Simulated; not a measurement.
**Searching the electronic states of LaCo2B2**

Wanted: the lowest electronic state of LaCo2B2 in this cell. One SCF may end in a higher state, so several starts are tried. System: LaCo2B2, the coordinates of a database entry, unrelaxed (space group I4/mmm); the cell holds 5 atoms. Source: COD entry 1510997.

The COD entry's cell or inner coordinates are ideal or old and differ from later refinements, so a difference from it is no clean test against experiment.

Method: DFT PBE, PAW, plane waves, scalar-relativistic.

**1. The system as given**

It takes space group I4/mmm (No. 139, tetragonal). The conventional cell has a = 3.619 Å, b = 3.619 Å, c = 10.223 Å, α = 90.00°, β = 90.00°, γ = 90.00°. Around La (site symmetry 4/mmm) lie 8 B at 2.86 Å and 8 Co at 3.13 Å. Around Co (site symmetry -4m2) lie 4 B at 2.22 Å. Around B (site symmetry 4mm) lie 4 Co at 2.22 Å and 4 La at 2.86 Å.

Coordinates:

```xyz
5
Lattice="-1.8093 1.8093 5.1115 1.8093 -1.8093 5.1115 1.8093 1.8093 -5.1115" Properties=species:S:1:pos:R:3 pbc="T T T"
La    0.0000    0.0000    0.0000
Co    0.0000    1.8093    2.5558
Co    1.8093    0.0000    2.5558
B     0.0000    0.0000    3.8336
B     0.0000    0.0000    6.3894
```

In tables a label like B5 counts atoms in the order of input.yaml; a structure file may count by element.

Planned first: parallel moments, plain SCF; opposed moments +-, plain SCF; no spin polarisation; spin on, no moments given (the program may seed its own), plain SCF. Further starts follow from what these give.

A plain SCF has the search for lower states switched off and ends at the first converged state. 

Site moments are integrals over atomic spheres and don't add up to the total.

**2. Parallel moments, plain SCF**

Input file input.yaml:

```yaml
crystal:
  lattice:
    - [-1.8093, 1.8093, 5.1115]
    - [1.8093, -1.8093, 5.1115]
    - [1.8093, 1.8093, -5.1115]
  atoms:
    - { symbol: La, position: [0.0, 0.0, 0.0] }
    - { symbol: Co, position: [0.75, 0.25, 0.5], spin: 3.0 }
    - { symbol: Co, position: [0.25, 0.75, 0.5], spin: 3.0 }
    - { symbol: B, position: [0.375, 0.375, 0.0] }
    - { symbol: B, position: [0.625, 0.625, 0.0] }
magnetization:
  spin_polarized: true
hamiltonian:
  xc: pbe
  pseudopotentials: { kind: paw }
basis:
  ecutwfc: 420
kpoints:
  mp_grid: { grid: [6, 6, 8] }
scf:
  occupations: { method: fermi_dirac, width: 0.1 }
  lower_state_search: "off"
output:
  forces: true
  stress: true
```

Output, cut to the lines that bear on the results:

```text
Warning: crystal.symmetry: narrowed to the stabiliser of the k-point mesh — unitary ops 16 → 4; excluded 12 operations that carry a point of the 6×6×8 mesh (shift [0, 0, 0]) off the mesh (the run samples exactly the mesh kpoints.mp_grid names, as under crystal.symmetry.detect: false, and [...]
basis.fft_grid_basis auto: the FFT boxes are laid along the combinations [[1, 0, 1], [0, 1, 1], [0, 0, 1]] of the cell's own vectors, 3.619, 3.619 and 5.716 Å long. The dense box has 25×25×40 points. Along the cell's own vectors, as sized, it would have 40×40×40, 2.56 times as many. [...]
Pseudopotentials: kind: paw
Pseudopotential: La, paw, valence charge 11, recommended cutoff 420 eV (normal), La.paw
Pseudopotential: Co, paw, valence charge 17, recommended cutoff 420 eV (normal), Co.paw
Pseudopotential: B, paw, valence charge 3, recommended cutoff 420 eV (normal), B.paw
Functional definition: PBE
[...]
Crystal: 5 atoms, lattice volume = 66.931 Å³
Basis set: ecut = 420 eV, 1317 PW (Γ), FFT grids on a1+a3, a2+a3, a3, exchange–correlation on 50×50×80 points (8 copies of the dense FFT grid, shifted against one another)
Bands: 35, of which v1, the nominal top of the filled ones, is band 26 counted from 1 (25 counted from 0)
Symmetry: 4 space group operations
k-points: 89 of 288
[...]
Starting moments: Σ|m| = 6 μB on 2 of 5 sites
[...]
SCF iter   1: F=—  HF=-16820.201863 eV  |F-HF|=—  |Δ(HF+E_count)|=         —  Δρ=2.04e-1 (↑2.04e-1 ↓1.52e-1)  dr2=8.46e1  dr2_m=5.39e-1  M=4.782 μB ∫|m|=5.339 μB  β_m=0.30  ethr=3.10e-3  ⟨swp⟩=4.1  Hψ=23231  notcnv=0
[...]
spin=Collinear: Kerker preconditioning applied to the charge; magnetization (m = ρ↑ − ρ↓) channel mixes plain (no charge-response kernel on spin).
[...]
spin-set hold released at iteration 3 (the charge has settled, or the pull on large starting moments outlasts its swing): the magnetisation degrees of freedom join the quasi-Newton model from the next iteration; the mixer history was flushed
[...]
SCF iter  19: F=-16815.245370 eV  HF=-16815.245370 eV  |F-HF|=2.58e-9  |Δ(HF+E_count)|=   2.27e-9  Δρ=1.03e-6 (↑9.95e-7 ↓1.03e-6)  dr2=2.81e-9  dr2_m=1.90e-11  M=0.000 μB ∫|m|=0.000 μB  ethr=7.52e-11  ⟨swp⟩=2.7  Hψ=17381  notcnv=0
WARN: the starting moments were not kept: the SCF closed with an absolute magnetisation of 1.2e-5 μB, where they sum to 6 μB in size (2 sites). That is at most 0.1 of that sum. Measured as dr2_m measures the in/out step, that magnetisation stands 8.9e-11 eV from none, at or under the [...]
SCF converged after 19 iterations
Magnetization: 0.0000 μB (25.5000 up, 25.5000 down)
Absolute magnetization: 0.0000 μB (∫|ρ↑−ρ↓|, with the PAW one-centre terms)
Spin contamination: 0.0000 ħ² per cell (⟨S²⟩ above its minimum at these occupations)
Per-site moments (μB) at R_I (Å): [(-9.912304060049713e-7, 1.1797858765428333), (3.5864889712440715e-6, 0.9137159933074823), (3.5864889711169174e-6, 0.9137159933074823), (1.154942012338759e-7, 0.9137159933074823), (1.1549420102638717e-7, 0.9137159933074823)]
Free energy (F): -16815.245370 eV
[...]
E sigma→0 (E₀):  -16815.185662 eV
Entropy (-TS):   -0.119414 eV (-23.883 meV/atom)
Fermi energy:    13.869805 eV
[...]
--- Forces (eV/Å), atoms counted from 1 ---
  atom   1  La    -0.00000000    -0.00000000     0.00000000
  atom   2  Co     0.00079460    -0.00079460     0.00000000
  atom   3  Co    -0.00079460     0.00079460     0.00000000
  atom   4  B     -0.00074124    -0.00074124    -2.65385800
  atom   5  B      0.00074124     0.00074124     2.65385800
[...]
--- Stress (GPa, compression-positive) ---
       -7.343832      -0.004060      -0.006734
       -0.004060      -7.343832      -0.006734
       -0.006734      -0.006734     -16.349895
  P = ⅓ Tr σ = -10.3459 GPa (-103.459 kbar)
```

Wall time 79 s (2 threads of an x86-64 CPU, shared host); peak memory 0.7 GiB.

The state reached is non-magnetic, no gap on the k-mesh.

**3. Opposed moments +-, plain SCF**

input.yaml: that of step 2 with these lines changed.

```diff
@@ -8,3 +8,3 @@
     - { symbol: Co, position: [0.75, 0.25, 0.5], spin: 3.0 }
-    - { symbol: Co, position: [0.25, 0.75, 0.5], spin: 3.0 }
+    - { symbol: Co, position: [0.25, 0.75, 0.5], spin: -3.0 }
     - { symbol: B, position: [0.375, 0.375, 0.0] }
```

Output, cut to the lines that bear on the results:

```text
Warning: crystal.symmetry: narrowed to the stabiliser of the k-point mesh — unitary ops 8 → 2; excluded 6 operations that carry a point of the 6×6×8 mesh (shift [0, 0, 0]) off the mesh (the run samples exactly the mesh kpoints.mp_grid names, as under crystal.symmetry.detect: false, and [...]
[... 14 lines as in an earlier run ...]
Symmetry: 2 space group operations
k-points: 89 of 288 (time reversal used)
[... 8 lines as in an earlier run ...]
Starting moments: Σ|m| = 6 μB on 2 of 5 sites
[... 2 lines as in an earlier run ...]
SCF iter   1: F=—  HF=-16820.229723 eV  |F-HF|=—  |Δ(HF+E_count)|=         —  Δρ=1.85e-1 (↑1.85e-1 ↓1.85e-1)  dr2=9.33e1  dr2_m=1.77e-1  M=0.000 μB ∫|m|=5.672 μB  β_m=0.30  ethr=3.10e-3  ⟨swp⟩=4.2  Hψ=22920  notcnv=0
[...]
[... 1 line as in an earlier run ...]
[...]
[... 1 line as in an earlier run ...]
[...]
SCF iter  23: F=-16815.245370 eV  HF=-16815.245370 eV  |F-HF|=3.38e-10  |Δ(HF+E_count)|=  8.26e-10  Δρ=6.12e-7 (↑6.12e-7 ↓3.61e-7)  dr2=3.94e-10  dr2_m=3.19e-11  M=-0.000 μB ∫|m|=0.000 μB  ethr=4.27e-11  ⟨swp⟩=2.1  Hψ=16896  notcnv=0
WARN: the starting moments were not kept: the SCF closed with an absolute magnetisation of 1.4e-5 μB, where they sum to 6 μB in size (2 sites). That is at most 0.1 of that sum. Measured as dr2_m measures the in/out step, that magnetisation stands 2.5e-10 eV from none, at or under the [...]
SCF converged after 23 iterations
Magnetization: -0.0000 μB (25.5000 up, 25.5000 down)
Absolute magnetization: 0.0000 μB (∫|ρ↑−ρ↓|, with the PAW one-centre terms)
Spin contamination: 0.0000 ħ² per cell (⟨S²⟩ above its minimum at these occupations)
Per-site moments (μB) at R_I (Å): [(2.34667614207489e-7, 1.1797858765428333), (-9.484271988275683e-6, 0.9137159933074823), (2.520584563452071e-6, 0.9137159933074823), (2.1444456250138213e-7, 0.9137159933074823), (2.1444456238886982e-7, 0.9137159933074823)]
Free energy (F): -16815.245370 eV
[...]
E sigma→0 (E₀):  -16815.185662 eV
Entropy (-TS):   -0.119415 eV (-23.883 meV/atom)
Fermi energy:    13.869811 eV
[... 27 lines left out: energy terms, forces, stress ...]
```

Wall time 50 s (2 threads of an x86-64 CPU, shared host); peak memory 0.71 GiB.

This is the state of step 2 again (non-magnetic), after 23 iterations.

**4. No spin polarisation**

input.yaml: that of step 3 with these lines changed.

```diff
@@ -7,8 +7,6 @@
     - { symbol: La, position: [0.0, 0.0, 0.0] }
-    - { symbol: Co, position: [0.75, 0.25, 0.5], spin: 3.0 }
-    - { symbol: Co, position: [0.25, 0.75, 0.5], spin: -3.0 }
+    - { symbol: Co, position: [0.75, 0.25, 0.5] }
+    - { symbol: Co, position: [0.25, 0.75, 0.5] }
     - { symbol: B, position: [0.375, 0.375, 0.0] }
     - { symbol: B, position: [0.625, 0.625, 0.0] }
-magnetization:
-  spin_polarized: true
 hamiltonian:
```

Output, cut to the lines that bear on the results:

```text
[... 14 lines as in an earlier run ...]
Bands: 31, of which v1, the nominal top of the filled ones, is band 26 counted from 1 (25 counted from 0)
[... 9 lines as in an earlier run ...]
[...]
[... 2 lines as in an earlier run ...]
SCF iter   1: F=—  HF=-16815.245849 eV  |F-HF|=—  |Δ(HF+E_count)|=         —  Δρ=2.26e-3  dr2=2.46e-3  ethr=1.77e-3  ⟨swp⟩=4.3  Hψ=11016  notcnv=0
[...]
SCF iter   7: F=-16815.245369 eV  HF=-16815.245370 eV  |F-HF|=3.31e-8  |Δ(HF+E_count)|=   1.26e-8  Δρ=1.03e-5  dr2=4.31e-8  ethr=1.96e-10  ⟨swp⟩=5.6  Hψ=10184  notcnv=0
[...]
SCF converged after 7 iterations
Free energy (F): -16815.245369 eV
[...]
E sigma→0 (E₀):  -16815.185662 eV
Entropy (-TS):   -0.119415 eV (-23.883 meV/atom)
Fermi energy:    13.869844 eV
[... 27 lines left out: energy terms, forces, stress ...]
```

Wall time 6.1 s (2 threads of an x86-64 CPU, shared host); peak memory 0.6 GiB.

The run ends in the same state as step 2 (non-magnetic); it took 7 iterations.

**5. Spin on, no moments given (the program may seed its own), plain SCF**

input.yaml: that of step 4 with these lines changed.

```diff
@@ -24 +24,3 @@
   stress: true
+magnetization:
+  spin_polarized: true
```

Output, cut to the lines that bear on the results:

```text
[... 2 lines as in an earlier run ...]
band count auto-derived: 34 (N_el = 51.0; filled up to band 26; 31 by the electrons, moments and atoms)
[... 12 lines as in an earlier run ...]
Bands: 34, of which v1, the nominal top of the filled ones, is band 26 counted from 1 (25 counted from 0)
[... 12 lines as in an earlier run ...]
SCF iter   1: F=—  HF=-16818.003457 eV  |F-HF|=—  |Δ(HF+E_count)|=         —  Δρ=1.34e-1 (↑1.34e-1 ↓1.34e-1)  dr2=4.53e1  dr2_m=0.00e0  M=0.000 μB ∫|m|=0.000 μB  β_m=0.30  ethr=3.10e-3  ⟨swp⟩=3.7  Hψ=11323  notcnv=0
[...]
[... 1 line as in an earlier run ...]
[...]
SCF iter  18: F=-16815.245369 eV  HF=-16815.245370 eV  |F-HF|=1.05e-8  |Δ(HF+E_count)|=   4.48e-8  Δρ=2.23e-6 (↑2.23e-6 ↓2.23e-6)  dr2=2.22e-8  dr2_m=8.52e-14  M=0.000 μB ∫|m|=0.000 μB  ethr=1.96e-10  ⟨swp⟩=4.1  Hψ=20873  notcnv=0
[...]
this state was not tested for a lower state beside it, because too few of the mixer's solves of this state at the end of the SCF gave a reading for the test (the SCF was short, the solves that were read can be of a state that the SCF has left, the mixer's history had been emptied shortly [...]
SCF converged after 18 iterations
Magnetization: 0.0000 μB (25.5000 up, 25.5000 down)
Absolute magnetization: 0.0000 μB (∫|ρ↑−ρ↓|, with the PAW one-centre terms)
Spin contamination: 0.0000 ħ² per cell (⟨S²⟩ above its minimum at these occupations)
Per-site moments (μB) at R_I (Å): [(-5.2872559401172896e-9, 1.1797858765428333), (2.25483185311272e-8, 0.9137159933074823), (2.254831848936804e-8, 0.9137159933074823), (1.7953094659564133e-8, 0.9137159933074823), (1.795309447461915e-8, 0.9137159933074823)]
Free energy (F): -16815.245369 eV
[...]
E sigma→0 (E₀):  -16815.185663 eV
Entropy (-TS):   -0.119412 eV (-23.882 meV/atom)
Fermi energy:    13.869784 eV
[... 27 lines left out: energy terms, forces, stress ...]
```

Run time: 20 s. Hardware: 2 threads of an x86-64 CPU, shared host; peak memory 0.71 GiB.

This is the state of step 2 again (non-magnetic), after 18 iterations.

(Part 1 of 2 ends here.)
